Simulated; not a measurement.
**HfS$_{2}$: strain energy, fitted**

HfS$_{2}$, P-3m1, a = 3.606 Å, c = 5.770 Å. The program: PBE+D3(BJ), PAW, 420 eV, Γ-centred 9×9×6 mesh on 3 atoms, Gaussian smearing 0.02 eV; no spin polarisation. Series: uniaxial strain along a, with b, c and atoms relaxed; x is the strain in per cent. y is the free energy over the unstrained cell, V0 = 21.663 Å³/atom.

| x (%) | y (meV/atom) |
| --- | --- |
| -4.5 | ? |
| -3.0 | 8.96 |
| -1.5 | 2.16 |
| 0.0 | 0.00 |
| 1.5 | 2.06 |
| 3.0 | 7.98 |

Q: Fit y = c2 x² + c3 x³ to the other rows, turn c2 into a modulus, and predict the missing energy.

A: Least squares on the rows shown. y = 0.94092 x² − 0.018097 x³. In eV per unit strain² c2 is 9.409; this is Young's modulus along the axis (E = ½ Y V0 ε²): 2 × 9.409 × 160.2 / (21.663) = 139 GPa. At x = -4.5 the fit asked for gives 20.70 meV/atom. The run gave 20.85 meV/atom, so the fit is 0.15 meV/atom too low, 0.72 % of the span of the series, against an rms of 0.009 meV/atom on the fitted rows. The row lies outside the fitted range. With a term in x⁴ added, a fit to the same known rows predicts 20.82 meV/atom, so most of the miss is curvature that the known rows already hold.

Spin–orbit coupling is left out, which can shift energies with elements as heavy as these.

Cost: 12 of the runs behind this (inputs of 3 atoms) needed 2.2 s to 3.3 min of wall time each (median 67 s), on one thread of AMD EPYC 9R45 (Zen 5), where recorded. Some hosts were shared with other jobs. The program was a development build.
